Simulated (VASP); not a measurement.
Here is a VASP 6.6.1 calculation.

POSCAR

```
SiC
1.0
    0.0000000000      2.1790000000      2.1790000000
    2.1790000000      0.0000000000      2.1790000000
    2.1790000000      2.1790000000      0.0000000000
Si C
1 1
Direct
    0.0000000000      0.0000000000      0.0000000000
    0.7500000000      0.7500000000      0.7500000000
```

Contents of INCAR.step1:

```
ALGO = Normal ; EDIFF = 1E-8
EDIFFG = -0.002 ; ENCUT = 600
IBRION = 2 ; ISIF = 3
ISMEAR = 0 ; LASPH = True
LCHARG = False ; LMIXTAU = True
LREAL = False ; LWAVE = False
METAGGA = R2SCAN ; NELM = 60
NSW = 40 ; PREC = Accurate
SIGMA = 0.05
```

INCAR.step2

```
ALGO = Normal ; EDIFF = 1E-8
ENCUT = 600 ; IBRION = 6
ISIF = 2 ; ISMEAR = 0
LASPH = True ; LCHARG = False
LMIXTAU = True ; LREAL = False
LWAVE = False ; METAGGA = R2SCAN
NELM = 60 ; NFREE = 2
NSW = 1 ; POTIM = 0.015
PREC = Accurate ; SIGMA = 0.05
```

KPOINTS

```
k-points
0
Gamma
  7 7 7
```

Potentials or basis: VASP PAW PBE potentials, release 64 (Si, C).

Launch:

```sh
$ cat potpaw_PBE.64/Si/POTCAR potpaw_PBE.64/C/POTCAR > POTCAR
$ cp INCAR.step1 INCAR
$ mpirun -np 1 vasp_std > vasp.out
$ cp CONTCAR POSCAR
$ cp INCAR.step2 INCAR
$ mpirun -np 1 vasp_std > vasp.out
```

(1) What does it give for the highest phonon frequency at Γ, LO-TO splitting left out?

(2) Estimate the relaxed volume.

Answers

(1) 799 cm⁻¹.

(2) 10.32 Å³/atom.

Caveat: the PAW data sets were made with another functional, which shifts forces and pressure a little.

Run time: the r2SCAN phonon run behind this took 3.6 min of wall time on one MPI rank of Intel Xeon Platinum 8488C (Sapphire Rapids). The host was shared with other jobs, which can slow a run.
